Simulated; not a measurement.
Crystal: CSO.

```
S O C
1.0
     3.29399    1.90179    2.02352
    -3.29399    1.90179    2.02352
     0.00000   -3.80357    2.02352
S O C
1 1 1
Cartesian
  0.0000 0.0000 3.2842
  0.0000 0.0000 6.0189
  0.0000 0.0000 4.8425
```

The cell comes from a database or a generator and needn't be the stable form of this composition.

Base run:

```yaml
Program: an electronic-structure code
Functional: PBE0
Potentials_or_basis: built-in PAW
Cutoff: "420 eV (not typed: the program's choice for these potentials)"
k_mesh: 4 × 4 × 4
Occupations: fermi-dirac, width 0.05 eV
Spin: no spin polarisation
```

Its results: band gap on the k mesh 7.05 eV, indirect (least direct gap 7.19 eV); pressure -2.0 GPa; largest force 2.334 eV/Å.

Q: The run is repeated on the same cell with these changes: functional from PBE0 to HSE06. What comes out?

A: Band gap on the k mesh 6.28 eV, indirect (least direct gap 6.42 eV); pressure -2.0 GPa; largest force 2.307 eV/Å.

Caveats: the k mesh misses the band edges, so the gap on the mesh is wider than the one along the path; the PAW data sets come from PBE, with cores solved anew for the run's functional, which leaves a small shift of forces and pressure; forces of over 1 eV/Å show positions far from the minimum, so gaps and moduli don't describe the material at rest; the thresholds are loose for stress.

Wall-clock times with 3 atoms in the input: PBE0 band structure, 20 s; HSE06 band structure, 31 s. They ran on one NVIDIA H100 GPU, with 2 threads of AMD EPYC 7R13 (Zen 3). This isn't a like-for-like benchmark. The hosts were shared with other jobs. The program was a development build.
